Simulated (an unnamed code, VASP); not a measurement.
One calculation of MgSe, two programs

Contents of INCAR:

```
  ALGO = Normal
  EDIFF = 1E-6
  ENCUT = 520
  GGA = PE
  ISIF = 2
  ISMEAR = 0
  LASPH = True
  LCHARG = False
  LREAL = False
  LWAVE = False
  NBANDS = 11
  NELM = 100
  PREC = Accurate
  SIGMA = 0.1
```

The input KPOINTS:

```
k-points
0
Gamma
  6 6 6
```

The input POSCAR:

```
MgSe
1.0
    0.0000000000      2.7337235204      2.7337235204
    2.7337235204      0.0000000000      2.7337235204
    2.7337235204      2.7337235204      0.0000000000
Mg Se
1 1
Direct
    0.0000000000      0.0000000000      0.0000000000
    0.5000000000      0.5000000000      0.5000000000
```

Input for the unnamed code:

```yaml
crystal:
  lattice:
    - [0.0, 2.7337235204, 2.7337235204]
    - [2.7337235204, 0.0, 2.7337235204]
    - [2.7337235204, 2.7337235204, 0.0]
  atoms:
    - { symbol: Mg, position: [0.0, 0.0, 0.0] }
    - { symbol: Se, position: [0.5, 0.5, 0.5] }
basis:
  ecutwfc: 420
kpoints:
  mp_grid: { grid: [6, 6, 6] }
hamiltonian:
  xc: pbe
scf:
  occupations: { method: gaussian, width: 0.1 }
output:
  forces: true
  stress: true
  eigenvalues: true
```

The cell comes from a database or a generator and needn't be the stable form of this composition.

Alike in both runs: task single point; functional PBE; k mesh 6 × 6 × 6; occupations gaussian, width 0.1 eV; no spin polarisation.

|  | VASP | unnamed code |
| --- | --- | --- |
| version | VASP 6.6.1 | unnamed code |
| potentials or method | VASP PAW PBE potentials, release 64 (Mg, Se) | scalar-relativistic, plane waves, PAW |
| plane-wave cutoff (eV) | 520 | 420 |
| valence electrons in the cell | 8 | 26 |

```tsv
	VASP	unnamed code	unnamed code less VASP
gap on the k mesh at the Fermi level (eV)	1.78	1.81	+0.023
least direct gap on the mesh (eV)	2.54	2.55	+0.010
pressure (GPa)	1.3	1.4	+0.12
```

With one functional, cell and mesh, what is left measures potentials, basis and numerics. The two sets of potentials don't hold the same shells in valence.

A k mesh can miss the band edges. PBE gaps usually lie below the measured ones, often by a third to a half.

How long it took:

|  | unnamed code | VASP |
| --- | --- | --- |
| wall time | 1.7 s | not given |
| run on | 1 thread | 1 core |
| processor | Arm Neoverse N1 | AMD EPYC 7R13 (Zen 3) |
| launch command | `dft run input.yaml --threads 1 --pin off --max-ram 1331MiB --backend cpu --events-out ev --progress --plain --runs-dir out` | `mpirun -np 1 vasp_std > vasp.out` |

Each time is that of a single run on a host shared with other jobs, which can slow it. A time includes anything else that the run computed. The unnamed code was a development build. These times show the scale of the cost.
